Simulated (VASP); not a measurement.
# What a plain VASP input misses: equation of state

Plain means here: the program's defaults. The error is the difference from a run with the tightest settings of the same material.

| Material | Functional | Tolerance | Equilibrium volume: error | Bulk modulus: error | Worst error over its tolerance |
|---|---|---|---|---|---|
| MgTe (F-43m) | revPBE | equilibrium volume within 0.05 %; bulk modulus within 0.4 % | 0.43 % | 0.26 % | 8.6 |
| CaSe (Fm-3m) | PBE | equilibrium volume within 1 %; bulk modulus within 5 % | 0.31 % | 0.033 % | 0.31 |
| CdSe (P6_3mc) | PBEsol | equilibrium volume within 0.05 %; bulk modulus within 0.4 % | 0.1 % | 1.2 % | 2.9 |
| CO₂ (I-42d) | RPBE | equilibrium volume within 0.2 %; bulk modulus within 1 % | 0.16 % | 20 % | 20 |
| KTaO₃ (Pm-3m) | LDA | equilibrium volume within 0.2 %; bulk modulus within 1 % | 0.095 % | 0.15 % | 0.48 |
| SiO₂ (P4_2/mnm) | PBEsol | equilibrium volume within 0.05 %; bulk modulus within 0.4 % | 0.18 % | 0.32 % | 3.6 |
| SrO (Fm-3m) | revPBE | equilibrium volume within 0.2 %; bulk modulus within 1 % | 0.46 % | 17 % | 17 |
| Bi₂Se₃ (R-3m) | PBE+TS | equilibrium volume within 1 %; bulk modulus within 5 % | 0.015 % | 0.57 % | 0.11 |
| Rb (P6_3/mmc) | PBE | equilibrium volume within 0.2 %; bulk modulus within 1 % | 0.4 % | 4.6 % | 4.6 |
| LiCl (Fm-3m) | PBE | equilibrium volume within 0.2 %; bulk modulus within 1 % | 0.11 % | 0.069 % | 0.56 |

6 of the 10 plain inputs miss the tolerance; the largest miss is CO₂ (I-42d), at 20 times it.

Cost: 10 timed runs behind this (inputs of 2 to 6 atoms) needed 9.6 min to 2.1 h of wall time each (median 31 min), on 1 to 8 MPI ranks of various AMD EPYC and Intel Xeon processors. For example: RPBE relaxation (6 atoms), 14 min on 8 MPI ranks; LDA relaxation (5 atoms), 2.1 h on one MPI rank. Launch command of the longest: `mpirun -np 1 vasp_std > vasp.out`. This isn't a like-for-like benchmark. The hosts were shared, so the times are rough.
